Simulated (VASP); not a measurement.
Here is a VASP 6.6.1 calculation.

File INCAR:

```
SYSTEM = TaS2
  ALGO = Fast
  EDIFF = 1E-6
  ENCUT = 520
  ISIF = 2
  ISMEAR = 0
  ISPIN = 2
  LASPH = .TRUE.
  LCHARG = .FALSE.
  LDAU = .TRUE.
  LDAUJ = 0 0
  LDAUL = 2 -1
  LDAUPRINT = 1
  LDAUTYPE = 2
  LDAUU = 8 0
  LMAXMIX = 4
  LORBIT = 11
  LREAL = .FALSE.
  LWAVE = .FALSE.
  MAGMOM = 1 -1 0 0 0 0
  NBANDS = 36
  NELM = 150
  PREC = Accurate
  SIGMA = 0.05
```

KPOINTS

```
k-points
0
G
  7 7 2
  0 0 0
```

The input POSCAR:

```
TaS2
1.0
    3.3140005200      0.0000000000      0.0000000000
   -1.6570002600      2.8700086400      0.0000000000
    0.0000000000      0.0000000000     12.0969990500
Ta S
2 4
Direct
    0.0000000000      0.0000000000      0.2500000000
    0.0000000000      0.0000000000      0.7500000000
    0.3333333333      0.6666666667      0.1212000000
    0.6666666667      0.3333333333      0.6212000000
    0.3333333333      0.6666666667      0.3788000000
    0.6666666667      0.3333333333      0.8788000000
```

Potentials or basis: VASP PAW LDA potentials, release 64 (Ta_pv, S).

Command:

```sh
$ cat potpaw_LDA.64/Ta_pv/POTCAR potpaw_LDA.64/S/POTCAR > POTCAR
$ mpirun -np 1 vasp_std > vasp.out
```

**Question.** Estimate the pressure.

**Answer.** 5.8 GPa.

**Question.** Predict the largest force.

**Answer.** 0.718 eV/Å.

Stress tensor (GPa, compression positive):
```
5.93 0.00 0.00
0.00 5.93 0.00
0.00 0.00 5.67
```

The run has no spin-orbit coupling, so splittings on Ta are missing. The state reached can hang on the start; a lower one may exist.

The LDA+U single point behind this (6 atoms in its input) needed 2 min (wall time) on one MPI rank of AMD EPYC 9R45 (Zen 5). The host was shared, so the time is rough.
